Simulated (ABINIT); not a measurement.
Te2Pd (Merenskyite):

```xyz
3
Lattice="4.0365 0.0000 0.0000 -2.0183 3.4957 0.0000 0.0000 0.0000 5.1262" Properties=species:S:1:pos:R:3 pbc="T T T"
Te    2.0183    1.1652    3.8446
Te    0.0000    2.3305    1.2815
Pd    0.0000    0.0000    0.0000
```

Base run:

```yaml
Program: ABINIT 10.8.3 (patched build)
Functional: PBEsol
Potentials_or_basis: JTH PAW PBE v2.0
Cutoff: 626 eV
k_mesh: 10 × 10 × 6
Occupations: fermi-dirac, width 0.05 eV
Spin: no spin polarisation
```

Its results: band gap on the k mesh none (metal or under the smearing width); pressure 3.4 GPa; largest force 0.845 eV/Å.

Q: After a change of settings the same cell gave: band gap on the k mesh none (metal or under the smearing width); pressure 4.7 GPa; largest force 0.761 eV/Å. Which change was it?
A. functional from PBEsol to BLYP; k mesh from 10 × 10 × 6 to 8 × 8 × 5
B. k mesh from 10 × 10 × 6 to 3 × 3 × 2
C. k mesh from 10 × 10 × 6 to 6 × 6 × 4
D. functional from PBEsol to rPW86PBE; k mesh from 10 × 10 × 6 to 8 × 8 × 5

A: B.

Caveats: some runs use coarse meshes; the PAW data sets were made with another functional, which shifts forces and pressure a little; the cell's inner coordinates are idealised or old, which leaves forces on the atoms.

Runs at the PBE level aren't shown here.

Timing: 10 timed runs behind this (inputs of 3 atoms) needed 33 s to 5 min of wall time each (median 3.8 min), on one thread of Arm Neoverse V2. Of these: PBEsol single point (3 runs), 33 s to 3.9 min each; BLYP band structure, 3.3 min; PBEsol band structure, 4.1 min; rPW86PBE band structure, 5 min. Each time covers all that its run computed. The hosts were shared with other jobs, which can slow a run.
